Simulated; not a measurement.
**MoP2: convergence and cost**

One table from this session's results is given with a row withheld; the runs are named, their logs left out.

Program: an electronic-structure code. Level of theory: DFT PBE, scalar-relativistic, plane waves, PAW for the base; runs at other levels say so in their headings and inputs. These are calculated values, not measurements.

1 further run of the same task is left out (set aside as unsound or not needed).

## The structure to begin with

Symmetry: Cmc2_1, No. 36, orthorhombic system. The conventional cell has a = 3.163 Å, b = 11.197 Å, c = 4.994 Å, α = 90.00°, β = 90.00°, γ = 90.00°. Mo (site symmetry m) is surrounded by 7 P at 2.48 to 2.51 Å. P (site symmetry m) has 1 P at 2.15 Å and 4 Mo at 2.48 to 2.49 Å as nearest neighbours. Around P (site symmetry m) lie 1 P at 2.15 Å and 3 Mo at 2.50 to 2.51 Å.

As a file:

```
Mo P
1.0
     1.58170   -5.59848    0.00000
     1.58170    5.59848    0.00000
     0.00000    0.00000    4.99442
Mo P
2 4
Direct
  0.90647 0.09353 0.49907
  0.09353 0.90647 0.99907
  0.56912 0.43088 0.38023
  0.43088 0.56912 0.88023
  0.29965 0.70035 0.19571
  0.70035 0.29965 0.69571
```

The structure comes from the Materials Project (structure only); it is used as listed.

## The base input

input.yaml

```yaml
crystal:
  lattice:
    - [1.5816962839, -5.5984783355, 0.0]
    - [1.5816962839, 5.5984783355, 0.0]
    - [0.0, 0.0, 4.99442287]
  atoms:
    - { symbol: Mo, position: [0.90647496, 0.09352504, 0.49906604] }
    - { symbol: Mo, position: [0.09352504, 0.90647496, 0.99906604] }
    - { symbol: P, position: [0.5691203, 0.4308797, 0.38022744] }
    - { symbol: P, position: [0.4308797, 0.5691203, 0.88022744] }
    - { symbol: P, position: [0.29964667, 0.70035333, 0.19570753] }
    - { symbol: P, position: [0.70035333, 0.29964667, 0.69570753] }
basis:
  ecutwfc: 420
kpoints:
  mp_grid: { grid: [12, 12, 8] }
hamiltonian:
  xc: pbe
scf:
  occupations: { method: gaussian, width: 0.1 }
output:
  forces: true
  stress: true
  eigenvalues: true
  populations: true
  write_density: true
  write_potential: true
  elf: true
  volumetric_format: npy
```

It was run beforehand and gave: -2156.3392 eV/atom at zero smearing, pressure 1.33 GPa, largest force 0.320 eV/Å, no gap on the mesh, in 6 SCF cycles and 58 s.

Set-up of the first run:

input.yaml

```yaml
crystal:
  lattice:
    - [1.5816962839, -5.5984783355, 0.0]
    - [1.5816962839, 5.5984783355, 0.0]
    - [0.0, 0.0, 4.99442287]
  atoms:
    - { symbol: Mo, position: [0.90647496, 0.09352504, 0.49906604] }
    - { symbol: Mo, position: [0.09352504, 0.90647496, 0.99906604] }
    - { symbol: P, position: [0.5691203, 0.4308797, 0.38022744] }
    - { symbol: P, position: [0.4308797, 0.5691203, 0.88022744] }
    - { symbol: P, position: [0.29964667, 0.70035333, 0.19570753] }
    - { symbol: P, position: [0.70035333, 0.29964667, 0.69570753] }
basis:
  ecutwfc: 420
kpoints:
  mp_grid: { grid: [12, 12, 8] }
hamiltonian:
  xc: lda
scf:
  occupations: { method: gaussian, width: 0.1 }
output:
  forces: true
  stress: true
  eigenvalues: true
relax:
  adjacent_minimum: "off"
  f_tol: 0.01
  max_steps: 60
  cell: { stress_tol: 0.05 }
```

Run with:

```bash
$ dft run input.yaml --threads 1 --pin off --max-ram 2560MiB --backend cpu --events-out ev --progress --plain --runs-dir out
```

Steps of the session up to this table: Relaxation, functional: LDA; Relaxing with functional PBEsol; Relaxing with functional PBE; Relaxation, functional: r2SCAN.

One of the session's tables, all rows but one given; the rest of the session is left out.

It belongs to the step «The sweep of the functional of a full relaxation side by side». 

| functional | a (Å) | b (Å) | c (Å) | volume (Å³/atom) |
| --- | --- | --- | --- | --- |
| LDA | 3.109 | 11.086 | 4.932 | 14.16 |
| PBEsol | 3.124 | 11.139 | 4.953 | 14.36 |
| PBE | ? | ? | ? | ? |
| r2SCAN | 3.163 | 11.196 | 5.001 | 14.76 |

**Question.** Estimate the row for PBE.

The run gave: a (Å): 3.162; b (Å): 11.227; c (Å): 5.006; volume (Å³/atom): 14.81. In the column «a (Å)» it lies between PBEsol (3.124) and r2SCAN (3.163).

Wall time of the runs with 6 atoms in the input, where recorded: PBE single point, 51 s; PBE cell relaxation, 4.2 min; LDA cell relaxation, 4.3 min; r2SCAN cell relaxation, 4.7 min; PBEsol cell relaxation, 5.4 min. They ran on one thread of AMD EPYC 7R43 (Zen 3) or Intel Xeon at 2.7 GHz. The times give a sense of scale, and aren't a controlled comparison. The hosts were shared with other jobs. The program was a development build.
